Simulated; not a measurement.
## How far is PAW off for CdAu?

```
CELL_PARAMETERS angstrom
4.76450 0.00000 0.00000
0.00000 3.15400 0.00000
0.00000 0.00000 4.86440
ATOMIC_POSITIONS crystal
Cd 0.25000 0.00000 0.31200
Cd 0.75000 0.00000 0.68800
Au 0.25000 0.50000 0.81200
Au 0.75000 0.50000 0.18800
```

Atom numbers follow the list: Cd1, Cd2, Au3, Au4.

The conventional cell has a = 4.764 Å, b = 3.154 Å, c = 4.864 Å, α = 90.00°, β = 90.00°, γ = 90.00°. Around Cd (atom 1) lie 8 Au at 2.90 to 2.92 Å and 4 Cd at 3.00 to 3.15 Å. Au (atom 3) is surrounded by 8 Cd at 2.90 to 2.92 Å and 4 Au at 3.00 to 3.15 Å.

The cell comes from COD entry 1510072, which wasn't checked; take it as a given geometry.

No spin–orbit coupling, which matters for the heavy atoms here.

All numbers are computed: DFT, PBE, PAW with the program's default frozen-core files, scalar-relativistic; DFT, PBE, all-electron PAW with datasets made for the crystal, scalar-relativistic; DFT, PBE, all-electron LAPW, scalar-relativistic.

For PAW: a Γ-centred 7×10×7 k mesh, Fermi–Dirac smearing of 0.08 eV, cutoff 420 eV, no spin polarisation. The crystal-made all-electron datasets (AE datasets) take a cutoff of 260 eV at this cell. LAPW targets a basis error of 1 meV/atom. The runs share mesh, smearing and spin set-up. Plane-wave (PAW) pressures include the program's estimate of the Pulay term.

Stress and pressure are positive in compression.

Levels count from the Fermi level.

```json
{"quantity": "pressure (GPa)", "PAW": "6.42", "AE datasets": "6.40", "LAPW": "6.41"}
{"quantity": "stress xx (GPa)", "PAW": "6.14", "AE datasets": "6.13", "LAPW": "6.13"}
{"quantity": "stress yy (GPa)", "PAW": "5.52", "AE datasets": "5.51", "LAPW": "5.51"}
{"quantity": "stress zz (GPa)", "PAW": "7.59", "AE datasets": "7.58", "LAPW": "7.58"}
{"quantity": "force on Cd1, z (eV/Å)", "PAW": "-0.221", "AE datasets": "-0.221", "LAPW": "-0.221"}
{"quantity": "force on Au3, z (eV/Å)", "PAW": "0.059", "AE datasets": "0.059", "LAPW": "0.059"}
{"quantity": "highest filled level at Z (eV)", "PAW": "-3.461", "AE datasets": "-3.461", "LAPW": "-3.461"}
{"quantity": "lowest empty level at Z (eV)", "PAW": "1.232", "AE datasets": "1.232", "LAPW": "1.232"}
{"quantity": "highest filled level at X (eV)", "PAW": "-3.602", "AE datasets": "-3.602", "LAPW": "-3.602"}
{"quantity": "lowest empty level at X (eV)", "PAW": "0.008", "AE datasets": "0.008", "LAPW": "0.008"}
{"quantity": "highest filled level at S (eV)", "PAW": "-1.156", "AE datasets": "-1.156", "LAPW": "-1.156"}
{"quantity": "lowest empty level at S (eV)", "PAW": "4.872", "AE datasets": "4.871", "LAPW": "4.871"}
```

Run times: 3 timed runs behind this (inputs of 4 atoms) needed 29 s to 1.9 min of wall time each, on one thread of Intel Xeon 6975P-C (Granite Rapids). Launch command: `dft run input.yaml --threads 1 --pin off --max-ram 3072MiB --backend cpu --events-out ev --progress --plain --runs-dir out`. The hosts were shared with other jobs. The program was a development build.
